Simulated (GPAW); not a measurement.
Here is a GPAW 26.7.0 calculation.

run.py

```python
from ase import Atoms
from ase.calculators.mixing import SumCalculator
from ase.filters import FrechetCellFilter
from ase.io import write
from ase.optimize import BFGS
from dftd3.ase import DFTD3
from gpaw import GPAW, PW, setup_paths

setup_paths.insert(0, '.')

atoms = Atoms(['Mo', 'Mo', 'Mo', 'Mo', 'Mo', 'Mo', 'Si', 'Si'],
              cell=[[4.889, 0.0, 0.0],
                    [0.0, 4.889, 0.0],
                    [0.0, 0.0, 4.889]],
              scaled_positions=[[0.0, 0.5, 0.25],
                                [0.0, 0.5, 0.75],
                                [0.5, 0.25, 0.0],
                                [0.75, 0.0, 0.5],
                                [0.5, 0.75, 0.0],
                                [0.25, 0.0, 0.5],
                                [0.5, 0.5, 0.5],
                                [0.0, 0.0, 0.0]],
              pbc=True)

calc = GPAW(mode=PW(600),
            xc='PBEsol',
            kpts={'size': (4, 4, 4), 'gamma': True},
            occupations={'name': 'fermi-dirac', 'width': 0.05},
            nbands=79,
            convergence={'density': 1e-05, 'forces': 0.0001},
            maxiter=150,
            txt='gpaw.txt')
atoms.calc = SumCalculator([calc, DFTD3(method='pbesol', damping='d3zero')])
opt = BFGS(FrechetCellFilter(atoms), trajectory='relax.traj', logfile='-')
done = opt.run(fmax=0.02, steps=60)
calc.write('gs.gpw')
write('result.traj', atoms)
print('Converged:', done)
print('Cell:', atoms.cell.cellpar().round(4))
print('Volume:', round(atoms.get_volume(), 4))
print(atoms.get_scaled_positions().round(5))
```

Potentials or basis: PAW data sets generated in the run's folder for this functional, pw.

Command:

```sh
$ gpaw-setup -f PBEsol Mo Si
$ OMP_NUM_THREADS=1 python run.py
```

Q: Estimate the relaxed volume.

A: 14.07 Å³/atom.

Q: Predict the relaxed cell.

A: a = 4.828 Å, b = 4.828 Å, c = 4.828 Å, α = 90.00°, β = 90.00°, γ = 90.00°.

Q: Predict the dispersion energy per atom.

A: -0.411 eV.

The path:
| step | energy change (eV) | largest force (eV/Å) | pressure (GPa) | volume (Å³) |
| --- | --- | --- | --- | --- |
| 1 | 0.0000 | 0.0001 | -9.81 | 116.86 |
| 2 | -0.0316 | 0.0002 | -8.65 | 116.30 |
| 3 | -0.1335 | 0.0005 | 0.42 | 112.35 |
| 4 | -0.1337 | 0.0003 | -0.02 | 112.52 |

Caveat: the real-space grid changes only in steps as the cell moves; pairwise dispersion overbinds metals, which lowers pressure and volume.

The PBEsol+D3 cell relaxation behind this (8 atoms in its input) took 2.5 min of wall time on one thread of AMD EPYC 7R43 (Zen 3). The host was shared with other jobs, which can slow a run.
